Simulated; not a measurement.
AlNi: the effect of functional

The system is AlNi.

```
Ni Al
1.0
     2.88100    0.00000    0.00000
     0.00000    2.88100    0.00000
     0.00000    0.00000    2.88100
Ni Al
1 1
Direct
  0.50000 0.50000 0.50000
  0.00000 0.00000 0.00000
```

Alike in all runs:

- Program: an electronic-structure code
- Task: band structure
- Potentials or basis: all-electron LAPW, scalar-relativistic
- Basis error allowed: 0.001 eV/atom
- k mesh: 9 × 9 × 9
- Occupations: fermi-dirac, width 0.05 eV
- Spin: collinear spin, ferromagnetic start
- Starting moments: [1.0, 0.0] μB

Problem. One run gave: pressure -8.7 GPa. Which functional did it use?
A. r2SCAN
B. LDA
C. PBEsol

Solution. B.

```tsv
functional	cutoff	pressure (GPa)
PBEsol	255 eV (chosen from the basis error)	-3.4
LDA	256 eV (chosen from the basis error)	-8.7
r2SCAN	255 eV (chosen from the basis error)	-3.1
```

Caveats: the starting moments weren't kept.

Runs at the PBE level aren't shown here.

Wall time of the runs with 2 atoms in the input: LDA band structure, 9.4 s; PBEsol band structure, 9.8 s; r2SCAN band structure, 18 s. They ran on 2 threads of Arm Neoverse V2. This isn't a like-for-like benchmark. The hosts were shared, so the times are rough. The program was a development build.
